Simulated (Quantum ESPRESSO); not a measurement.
MnBr2:

```
Br Mn
1.0
     3.82000    0.00000    0.00000
    -1.91000    3.30822    0.00000
     0.00000    0.00000    6.19000
Br Mn
2 1
Direct
  0.66667 0.33333 0.75000
  0.33333 0.66667 0.25000
  0.00000 0.00000 0.00000
```

Base run:

```yaml
Program: Quantum ESPRESSO 7.5
Functional: PBEsol
Potentials_or_basis: GBRV 1.5 PBEsol
Cutoff: 612 eV
Density_cutoff: 4898 eV
k_mesh: 8 × 8 × 5
Occupations: fermi-dirac, width 0.05 eV
Spin: collinear spin, ferromagnetic start
Starting_moments: "[0.0, 0.0, 4.0] μB"
```

Its results: band gap on the k mesh 1.40 eV, indirect (least direct gap 1.47 eV); pressure -1.4 GPa; net moment 5.00 μB per cell; site moments Br +0.11; Mn +4.42 μB; largest force 0.391 eV/Å.

The run is repeated on the same cell with these changes: functional from PBEsol to LDA; potentials or basis from GBRV 1.5 PBEsol to GBRV 1.5 LDA. What comes out?

Band gap on the k mesh 1.11 eV, indirect (least direct gap 1.17 eV); pressure -3.6 GPa; net moment 5.00 μB per cell; site moments Br +0.12; Mn +4.38 μB; largest force 0.539 eV/Å.

Caveats: some levels on the path didn't converge; the cell's inner coordinates are idealised or old, which leaves forces on the atoms; this functional lacks dispersion, which binds the layers, so the pressure and a relaxed spacing across them are unreliable (some runs).

Wall time of the runs with 3 atoms in the input: LDA band structure, 1.7 min; PBEsol band structure, 3.7 min. They ran on 2 MPI ranks of Arm Neoverse V2. The times give a sense of scale, and aren't a controlled comparison. The hosts were shared with other jobs.
